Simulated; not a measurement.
# Relaxation of SiO$_{2}$

Computed with an electronic-structure code, DFT LDA, scalar-relativistic, plane waves, PAW. (420 eV cutoff, 6×6×6 k-mesh, Gaussian smearing of 0.02 eV, no spin polarisation)

What was changed: strain along c alone, the other axes held, atoms relaxed: +1.5 %.

Command:

```bash
dft run input.yaml --threads 2 --pin off --max-ram 5120MiB --backend cpu --events-out ev --progress --plain --runs-dir out
```

Input:

```yaml
crystal:
  lattice:
    - [-4.9131180281, 4.2505811167, 2.5551210144]
    - [4.8935572608, -4.2676322634, 2.5460888812]
    - [4.9680737283, 4.3306764492, -2.5837013301]
  atoms:
    - { symbol: Si, position: [0.8498617486, 0.5919712417, 0.4411108089] }
    - { symbol: Si, position: [0.1508604328, 0.4087509397, 0.5588891911] }
    - { symbol: Si, position: [0.8498617486, 0.9087509397, 0.7578905069] }
    - { symbol: Si, position: [0.1508604328, 0.0919712417, 0.2421094931] }
    - { symbol: O, position: [0.9240988432, 0.7679704984, 0.2715787226] }
    - { symbol: O, position: [0.0612253287, 0.0612253287, 0.0] }
    - { symbol: O, position: [0.4963917758, 0.2679704984, 0.3438716552] }
    - { symbol: O, position: [0.4963917758, 0.6525201206, 0.7284212774] }
    - { symbol: O, position: [0.1245195316, 0.2729808509, 0.3515386808] }
    - { symbol: O, position: [0.9214421701, 0.7729808509, 0.6484613192] }
    - { symbol: O, position: [0.0612253287, 0.5612253287, 0.5] }
    - { symbol: O, position: [0.9240988432, 0.1525201206, 0.6561283448] }
basis:
  ecutwfc: 420
kpoints:
  mp_grid: { grid: [6, 6, 6] }
hamiltonian:
  xc: lda
scf:
  occupations: { method: gaussian, width: 0.02 }
output:
  forces: true
  stress: true
  eigenvalues: true
  write_density: true
  write_potential: true
  elf: true
  volumetric_format: npy
relax:
  adjacent_minimum: "off"
  f_tol: 0.008
  max_steps: 40
```

F is the free energy.

Steps:

| step | F − F(1) (eV) | largest force component (eV/Å) |
| --- | --- | --- |
| 1 | 0.0000 | 0.493 |
| 2 | -0.0103 | 0.309 |
| 3 | -0.0266 | 0.013 |
| 4 | -0.0266 | 0.013 |
| 5 | -0.0270 | 0.005 |

Relaxed structure:

```xyz
12
Lattice="-4.9131 4.2506 2.5551 4.8936 -4.2676 2.5461 4.9681 4.3307 -2.5837" Properties=species:S:1:pos:R:3 pbc="T T T"
Si    0.9285    2.9991    2.5458
Si    4.0195    1.3115   -0.0203
Si    4.0252    3.0320    2.5440
Si    0.9226    1.2829   -0.0193
O     0.5769    1.8536    3.6214
O    -0.0017    0.0063    0.2656
O     0.6245    2.4241    1.0759
O     4.3195    2.4472    1.0778
O     2.4750    0.8545    0.0588
O     2.4726    3.4450    2.6791
O     4.9303    0.0311    0.2629
O    -0.5329    6.1628    1.0874
```

Symmetry: P1, No. 1, triclinic system. The conventional cell has a = 5.101 Å, b = 6.974 Å, c = 7.031 Å, α = 75.57°, β = 69.31°, γ = 68.63°. Si (site symmetry 1) is surrounded by 4 O at 1.60 to 1.61 Å. Si (site symmetry 1) has 4 O at 1.60 to 1.61 Å as nearest neighbours. Si (site symmetry 1) has 4 O at 1.60 to 1.61 Å as nearest neighbours. Si (site symmetry 1) is surrounded by 4 O at 1.60 to 1.61 Å. O (site symmetry 1) is surrounded by 2 Si at 1.61 Å. O (site symmetry 1) is surrounded by 2 Si at 1.60 Å. Around O (site symmetry 1) lie 2 Si at 1.61 Å. Around O (site symmetry 1) lie 2 Si at 1.61 Å.

The run converged. Time: 5 min on 2 threads of Arm Neoverse V1 (shared host), peak memory 0.98 GiB.